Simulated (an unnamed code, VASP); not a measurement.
# Si62As (As-vacancy pair (E centre) in Si): VASP beside the unnamed code

Aim: how closely do two programs agree when they are given the same cell, functional and k mesh? The cell is taken from a series of runs on this material, whose earlier steps may have relaxed, scaled, displaced or heated it; both programs get it as it stands.

Main program and level: unnamed code; plane waves, with VASP 6.6.1 beside it; PBEsol.

## 1. The starting structure

The cell holds 63 atoms: 62 Si and 1 As. Cell: a = 10.866 Å, b = 10.866 Å, c = 10.866 Å, α = 90.0°, β = 90.0°, γ = 90.0°. It derives from Si (Si (Fd-3m)). Nearest the centre at fractional (0.312, 0.312, 0.312): As63 at 0.86 Å, Si25 at 2.73 Å, Si47 at 2.74 Å, Si40 at 2.84 Å, Si5 at 2.92 Å, Si4 at 2.93 Å, Si6 at 2.93 Å, Si12 at 3.84 Å.

## 2. The unnamed code: single point, PBEsol

The unnamed code runs on its default PAW (the set named soft_2) files.

With cell and atoms fixed, the geometry can't cause a difference; cores, projectors, grids and the points listed under the comparison can.

Input file input.yaml:

```yaml
crystal:
  lattice:
    - [10.86609542, 0.0, 0.0]
    - [0.0, 10.86609542, 0.0]
    - [0.0, 0.0, 10.86609542]
  atoms:
    - { symbol: Si, position: [-0.001837145, 0.000269217, 0.247759734] }
    - { symbol: Si, position: [-0.000393922, 0.248345648, -0.000384036] }
    - { symbol: Si, position: [0.247780043, 0.000224804, -0.001895434] }
    - { symbol: As, position: [0.267630434, 0.265939567, 0.267632976] }
    - { symbol: Si, position: [0.126497382, 0.125507414, 0.369557325] }
    - { symbol: Si, position: [0.126660295, 0.369053734, 0.12664729] }
    - { symbol: Si, position: [0.369616779, 0.125503789, 0.126404107] }
    - { symbol: Si, position: [-0.00071771, -0.001310021, 0.74819678] }
    - { symbol: Si, position: [0.002333683, 0.249853903, 0.496657769] }
    - { symbol: Si, position: [0.249432903, 0.000506307, 0.497838062] }
    - { symbol: Si, position: [0.250633546, 0.249545409, 0.74698304] }
    - { symbol: Si, position: [0.123898579, 0.125227969, 0.871994272] }
    - { symbol: Si, position: [0.136455827, 0.375049435, 0.612424511] }
    - { symbol: Si, position: [0.376037001, 0.125074322, 0.622293295] }
    - { symbol: Si, position: [0.374463474, 0.374631786, 0.874142562] }
    - { symbol: Si, position: [0.001087235, 0.497253021, 0.248801155] }
    - { symbol: Si, position: [-0.001772546, 0.747553274, -0.001830209] }
    - { symbol: Si, position: [0.248895276, 0.497158923, 0.001045263] }
    - { symbol: Si, position: [0.247120758, 0.752644014, 0.247133788] }
    - { symbol: Si, position: [0.129460749, 0.62158323, 0.372136212] }
    - { symbol: Si, position: [0.121727588, 0.875688753, 0.121728472] }
    - { symbol: Si, position: [0.372131299, 0.621787311, 0.129241174] }
    - { symbol: Si, position: [0.374492068, 0.87420379, 0.374447847] }
    - { symbol: Si, position: [0.00408519, 0.497527891, 0.744706639] }
    - { symbol: Si, position: [0.001465675, 0.746535761, 0.499181448] }
    - { symbol: Si, position: [0.271975851, 0.495691791, 0.479944667] }
    - { symbol: Si, position: [0.249558023, 0.747718709, 0.748221649] }
    - { symbol: Si, position: [0.124921858, 0.622392439, 0.873984149] }
    - { symbol: Si, position: [0.125030552, 0.873890439, 0.623190579] }
    - { symbol: Si, position: [0.375756698, 0.623196493, 0.621664517] }
    - { symbol: Si, position: [0.373807788, 0.87306868, 0.875576112] }
    - { symbol: Si, position: [0.497862315, 0.00054562, 0.249398777] }
    - { symbol: Si, position: [0.496692383, 0.249913899, 0.002262323] }
    - { symbol: Si, position: [0.748286861, -0.001327219, -0.00073133] }
    - { symbol: Si, position: [0.746973078, 0.249621823, 0.250673676] }
    - { symbol: Si, position: [0.622153923, 0.125223071, 0.376030339] }
    - { symbol: Si, position: [0.61259289, 0.375072143, 0.136242594] }
    - { symbol: Si, position: [0.871981189, 0.125245358, 0.123952711] }
    - { symbol: Si, position: [0.874268855, 0.374641812, 0.374400808] }
    - { symbol: Si, position: [0.499887179, -0.000647137, 0.750446497] }
    - { symbol: Si, position: [0.493015124, 0.255396569, 0.493243658] }
    - { symbol: Si, position: [0.750442716, -0.000625537, 0.499795685] }
    - { symbol: Si, position: [0.749100372, 0.249271259, 0.749082263] }
    - { symbol: Si, position: [0.623482246, 0.125536416, 0.876046961] }
    - { symbol: Si, position: [0.622342761, 0.371498594, 0.622309236] }
    - { symbol: Si, position: [0.876005272, 0.125553945, 0.623416893] }
    - { symbol: Si, position: [0.874979212, 0.373459325, 0.874764418] }
    - { symbol: Si, position: [0.480417613, 0.496248581, 0.271309933] }
    - { symbol: Si, position: [0.499228793, 0.746629489, 0.001335033] }
    - { symbol: Si, position: [0.744891859, 0.497482552, 0.003858743] }
    - { symbol: Si, position: [0.748290014, 0.747806165, 0.249496768] }
    - { symbol: Si, position: [0.621801518, 0.623295807, 0.375748883] }
    - { symbol: Si, position: [0.623210018, 0.873953087, 0.124987322] }
    - { symbol: Si, position: [0.873991245, 0.622418152, 0.124818717] }
    - { symbol: Si, position: [0.87568968, 0.873047786, 0.373711738] }
    - { symbol: Si, position: [0.499816308, 0.498349215, 0.748132565] }
    - { symbol: Si, position: [0.500936002, 0.751578861, 0.500911336] }
    - { symbol: Si, position: [0.748207335, 0.498285561, 0.499726295] }
    - { symbol: Si, position: [0.750003575, 0.747425858, 0.749932698] }
    - { symbol: Si, position: [0.623859497, 0.622454249, 0.875253237] }
    - { symbol: Si, position: [0.626221499, 0.875261335, 0.626181906] }
    - { symbol: Si, position: [0.875291611, 0.622440881, 0.623795391] }
    - { symbol: Si, position: [0.874053262, 0.873923235, 0.873975313] }
  host:
    repeats: [2, 2, 2]
    atoms:
      - { symbol: Si, position: [0.0, 0.0, 0.5] }
      - { symbol: Si, position: [0.0, 0.5, 0.0] }
      # ... 6 more atoms of the perfect host
basis:
  ecutwfc: 420
  xc_grid: 2
hamiltonian:
  xc: pbesol
kpoints:
  mp_grid: { grid: [2, 2, 2], shift: [0.5, 0.5, 0.5] }
magnetization:
  spin_polarized: true
  initial_magnetization: 1
  spin_locking: { lock_magnetization: hard }
scf:
  occupations: { method: fermi_dirac, width: 0.01 }
  max_iter: 120
output:
  forces: true
  charged_corrections:
    epsilon: 13.29
    static_epsilon: 13.29
    defect_position: [0.3125, 0.3125, 0.3125]
  eigenvalues: true
checkpoint:
  read: "../relax0.run"
  write: "../point0.run"
  compress: false
  write_wavefunctions: true
  write_every: 100000
```

Run with:

```sh
dft run input.yaml --threads 2 --pin off --max-ram 4710MiB --backend cpu --events-out ev --progress --plain --runs-dir out
```

Numbers of over 12 decimals in the logs are rounded to 6 here.

The program printed:

```text
Engine: dft, aarch64-unknown-linux-gnu
Pseudopotentials: kind: paw
Pseudopotential: Si, paw, valence charge 4, recommended cutoff 420 eV (normal), Si.paw
Pseudopotential: As, paw, valence charge 15, recommended cutoff 420 eV (normal), As.paw
Functional definition: PBEsol
  exchange = pbesol_x
  correlation = pbesol_c
Crystal: 63 atoms, lattice volume = 1282.982 Å³
Basis set: ecut = 420 eV, 25173 PW (Γ), exchange–correlation on 150×150×150 points (8 copies of the dense FFT grid, shifted against one another)
Bands: 195, of which v1, the nominal top of the filled ones, is band 132 counted from 1 (131 counted from 0)
Symmetry: 1 space group operations
Space group: P1 (ITA 1), of the structure as read, at distance tolerance 1.1e-4 Å
Magnetic group: BNS 1.1 (UNI 1), of the structure as read, at distance tolerance 1.1e-4 Å
k-points: 4 of 8 (time reversal used)
Non-local potential: Si, projectors of the file, l = 0: 2, l = 1: 2, l = 2: 2
Non-local potential: As, projectors of the file, l = 0: 2, l = 1: 2, l = 2: 3, l = 3: 1
PAW form: soft (Blöchl's): semilocal exchange-correlation on the pseudo side does not see the compensation charge
PAW frozen core: Si, regenerated for the run's functional, and the local potential with it (the file was generated under x = pbe(κ = 0.804, μ = 0.219515), c = pbe(β = 0.066725))
PAW frozen core: As, regenerated for the run's functional, and the local potential with it (the file was generated under x = pbe(κ = 0.804, μ = 0.219515), c = pbe(β = 0.066725))
PAW one-centre angular grid: Si, 110 points (default); XC on 64 Gauss nodes
PAW one-centre angular grid: As, 590 points (default); XC on 64 Gauss nodes
Initial density: read from a saved state, or passed on in memory by an earlier SCF of this step, an earlier step, the calling program or the single point that the run made first
Stability of the state it starts from, as read at its close in the collinear treatment: not read negative (Ritz values of 1 − χ₀K, real part plus size of imaginary part, from 0.67 to 1.0, by its mixing steps under no symmetry); read among states of the locked total moment alone; its run was given moments
Starting moments: Σ|m| = 1 μB on 63 of 63 sites; this step starts from the density that it was given
Initial wavefunctions: pseudopotential atomic-orbital guess — the wavefunctions supplied were not used: k-point sampling differs
Functional: x = pbesol(κ = 0.804, μ = 0.123457), c = pbesol(β = 0.046)
iter 1 solved again at ethr=5.92e-5 eV; its pass at ethr=3.10e-3 eV (dr2=1.56e-1 eV) is discarded
SCF iter   1: F=—  HF=-43342.731978 eV  |F-HF|=—  |Δ(HF+E_count)|=         —  Δρ=1.58e-3 (↑1.58e-3 ↓1.26e-3)  dr2=1.56e-1  dr2_m=2.87e-3  M=1.000 μB ∫|m|=1.047 μB  β_m=0.30  ethr=5.92e-5  ⟨swp⟩=8.8  Hψ=10284  notcnv=0  defer=9
preconditioner: auto → Resta (q_TF=auto, 2.095 Å⁻¹)  ε∞=5.5  [insulator: Δε(μ)=0.073 eV  Ē_g=7.740 eV  σ=0.010 eV  W_gap=0.95  n_scr=202 (ndim 8)  ℏωp=16.5 eV  f_vac=0.000  D(μ)=1.62/eV (n_scr^D=0)  ε∞_Penn≈5.5]
spin=Collinear: Resta preconditioning applied to the charge; magnetization (m = ρ↑ − ρ↓) channel mixes plain (no charge-response kernel on spin).
SCF iter   2: F=—  HF=-43342.715921 eV  |F-HF|=—  |Δ(HF+E_count)|=   1.61e-2  Δρ=1.11e-3 (↑1.11e-3 ↓9.09e-4)  dr2=5.70e-2  dr2_m=1.63e-3  M=1.000 μB ∫|m|=1.047 μB  β_m=0.56  ethr=5.92e-5  ⟨swp⟩=1.8  Hψ=1688  notcnv=0  defer=8
SCF iter   3: F=—  HF=-43342.708418 eV  |F-HF|=—  |Δ(HF+E_count)|=   7.50e-3  Δρ=3.40e-4 (↑3.40e-4 ↓2.67e-4)  dr2=4.12e-3  dr2_m=2.67e-4  M=1.000 μB ∫|m|=1.045 μB  β_m=0.67  ethr=2.17e-5  ⟨swp⟩=3.8  Hψ=2310  notcnv=0  defer=100
SCF iter   4: F=—  HF=-43342.708856 eV  |F-HF|=—  |Δ(HF+E_count)|=   4.38e-4  Δρ=8.50e-5 (↑6.90e-5 ↓8.50e-5)  dr2=2.13e-4  dr2_m=4.55e-5  M=1.000 μB ∫|m|=1.044 μB  β_m=0.80  ethr=1.57e-6  ⟨swp⟩=2.6  Hψ=2071  notcnv=0  defer=286
SCF iter   5: F=—  HF=-43342.709040 eV  |F-HF|=—  |Δ(HF+E_count)|=   1.84e-4  Δρ=3.66e-5 (↑3.58e-5 ↓3.66e-5)  dr2=3.09e-5  dr2_m=1.21e-5  M=1.000 μB ∫|m|=1.044 μB  β_m=0.90  ethr=8.09e-8  ⟨swp⟩=2.5  Hψ=2191  notcnv=0  defer=286
SCF iter   6: F=—  HF=-43342.708162 eV  |F-HF|=—  |Δ(HF+E_count)|=   8.78e-4  Δρ=1.82e-5 (↑1.37e-5 ↓1.82e-5)  dr2=1.68e-5  dr2_m=2.54e-6  M=1.000 μB ∫|m|=1.043 μB  β_m=0.94  ethr=1.18e-8  ⟨swp⟩=2.8  Hψ=2276  notcnv=0  defer=286
SCF iter   7: F=—  HF=-43342.708171 eV  |F-HF|=—  |Δ(HF+E_count)|=   8.39e-6  Δρ=6.53e-6 (↑6.53e-6 ↓6.39e-6)  dr2=1.41e-6  dr2_m=4.23e-7  M=1.000 μB ∫|m|=1.043 μB  β_m=0.97  ethr=6.40e-9  ⟨swp⟩=2.5  Hψ=2274  notcnv=0  defer=286
SCF iter   8: F=—  HF=-43342.708173 eV  |F-HF|=—  |Δ(HF+E_count)|=   1.78e-6  Δρ=2.57e-6 (↑2.23e-6 ↓2.57e-6)  dr2=2.83e-7  dr2_m=5.60e-8  M=1.000 μB ∫|m|=1.043 μB  β_m=0.99  ethr=5.34e-10  ⟨swp⟩=2.8  Hψ=2276  notcnv=0  defer=286
[...]
atom  35  Si     0.00436325     0.00645179     0.00608958
  atom  36  Si    -0.05420444     0.06042543    -0.02400129
  atom  37  Si     0.02979302     0.18136337    -0.02687612
  atom  38  Si    -0.01500007     0.00232621     0.00917738
  atom  39  Si    -0.01982773    -0.03714114    -0.02246903
  atom  40  Si    -0.00068068     0.00936252     0.02266831
  atom  41  Si     0.04040988     0.05831609     0.03540154
  atom  42  Si     0.02145708     0.00891108    -0.00559208
  atom  43  Si     0.03763146    -0.08594463     0.03654617
  atom  44  Si    -0.02699261     0.00710817    -0.02203961
  atom  45  Si    -0.05114488     0.08919341    -0.05068315
  atom  46  Si    -0.01856785     0.00463418    -0.02683183
  atom  47  Si    -0.02831772     0.22707145    -0.02640766
  atom  48  Si     0.04662148    -0.14067678     0.04749001
  atom  49  Si    -0.06083321    -0.01111977     0.03167889
  atom  50  Si    -0.00463615    -0.15268346     0.03153950
  atom  51  Si     0.03188962     0.01542498    -0.00025423
  atom  52  Si    -0.03584204    -0.00721110     0.03271752
  atom  53  Si    -0.01761085    -0.01115941    -0.00847492
  atom  54  Si    -0.02658303     0.00043330    -0.02619756
  atom  55  Si    -0.04417421    -0.02025963     0.08551487
  atom  56  Si     0.00961392     0.03247807     0.03950239
  atom  57  Si     0.02473795     0.01773176     0.02591378
  atom  58  Si     0.03824657     0.03370993     0.01268094
  atom  59  Si     0.00564331    -0.01525312     0.00751846
  atom  60  Si     0.01545855     0.01778012    -0.00475774
  atom  61  Si    -0.01108737     0.01765640    -0.01367737
  atom  62  Si    -0.00310904     0.01623944     0.01391018
  atom  63  Si    -0.01278682     0.00166172    -0.01110168
  max |Σ_I F_I| component: 7.94e-6 eV/Å
--- Band table (eV; the first three rows and the last of 8) ---
  k-point 0 ↑: bands = [... 128 lower, 5.3745, 5.6144, 5.6356, 6.3301, 6.5914, 6.8972, 6.9338, 6.9686, ... 59 higher]
  k-point 1 ↑: bands = [... 128 lower, 5.4882, 5.6389, 5.7730, 6.0922, 6.4148, 6.8796, 6.9008, 6.9881, ... 59 higher]
  k-point 2 ↑: bands = [... 128 lower, 5.5104, 5.6586, 5.7271, 5.9785, 6.5927, 6.8569, 6.9248, 6.9676, ... 59 higher]
  k-point 3 ↓: bands = [... 128 lower, 5.5253, 5.6738, 5.8152, 6.2301, 6.5734, 6.8943, 6.9146, 7.0017, ... 59 higher]
```

Wall time 5.2 min (2 threads of Arm Neoverse V1, shared host); peak memory 3.4 GiB.

Reading the cycles: dr2 is the Hartree energy of the density residual (eV), the measure of convergence; HF is the Harris–Foulkes estimate of the energy, which meets the free energy F at convergence.

(Part 1 of 2 ends here.)

[Lines on the potential files, build, host, timing and source positions are cut from VASP's logs without a mark.]

[Logs are printed without paths, hosts, clocks, repeated set-up lines and the standing remarks that a program may print on its own settings, such as how far it seeks lower states.]

[Hosts, paths, dates, database ids (printed as entryN), source tags and the programs' standing remarks are cut or masked in the printed files.]

[VASP runs that did not converge can be left out without a line of their own.]
